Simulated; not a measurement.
## Sr2SO: distorted cells

Level of theory: DFT PBEsol, scalar-relativistic, plane waves, PAW.

Settings: cutoff 420 eV, Γ-centred mesh 8×8×6 on the computed 4-atom cell, Gaussian smearing of 0.02 eV; no spin polarisation.

Reference cell:

```yaml
crystal:
  lattice:
    - [4.04324, 0.00000, 0.00000]
    - [0.00000, 4.04324, 0.00000]
    - [0.00000, 0.00000, 5.71800]
  atoms:
    - { symbol: Sr, position: [0.00000, 0.00000, 0.00000] }
    - { symbol: Sr, position: [0.50000, 0.50000, 0.50000] }
    - { symbol: S, position: [0.00000, 0.00000, 0.50000] }
    - { symbol: O, position: [0.50000, 0.50000, 0.00000] }
```

Each variant moves atoms of this cell by the vectors given, if any (Å), and then applies a symmetric strain (tensor components, Cartesian axes). The reference cell isn't relaxed at this level. Energies are per atom at zero smearing, counted from the lowest variant. Pressure is positive in compression.

1. strain (xx yy zz yz xz xy, %) -0.44 -2.23 1.77 -2.40 0.63 3.00; moves: Sr1 (0.049, -0.051, 0.061); Sr2 (-0.014, 0.064, -0.058); S3 (0.048, -0.036, 0.077); O4 (-0.083, 0.024, -0.081)
2. strain (xx yy zz yz xz xy, %) -2.93 -2.93 6.07 0.00 0.00 0.00
3. strain (xx yy zz yz xz xy, %) 4.21 4.21 5.71 0.00 0.00 0.00
4. strain (xx yy zz yz xz xy, %) 0.47 0.47 1.98 0.00 0.00 0.00
5. strain (xx yy zz yz xz xy, %) 1.64 1.64 0.14 0.00 0.00 0.00

```
result  ΔE (meV/atom) P (GPa) largest force (eV/Å) gap on mesh (eV)
     A           14.3    -1.65                  0.00              2.08
     B           35.1    -1.19                  1.16              2.16
     C          106.9    -7.87                  0.00              2.07
     D            3.4    -4.27                  0.00              2.17
     E            0.0    -4.06                  0.00              2.16
```

Problem. Which variant gave which result?

Solution. A is 2, B is 1, C is 3, D is 5, E is 4. The pressure falls as the cell grows: from the smallest volume to the largest the variants are 1, 2, 4, 5, 3.

Time and hardware: 5 timed runs behind this (PBEsol single point; inputs of 4 atoms) needed 12 to 85 s of wall time each (median 16 s), on one thread (processor not recorded). Launch command: `dft run input.yaml --threads 1 --pin off --max-ram 1331MiB --backend cpu --events-out ev --progress --plain --runs-dir out`. The program was a development build.
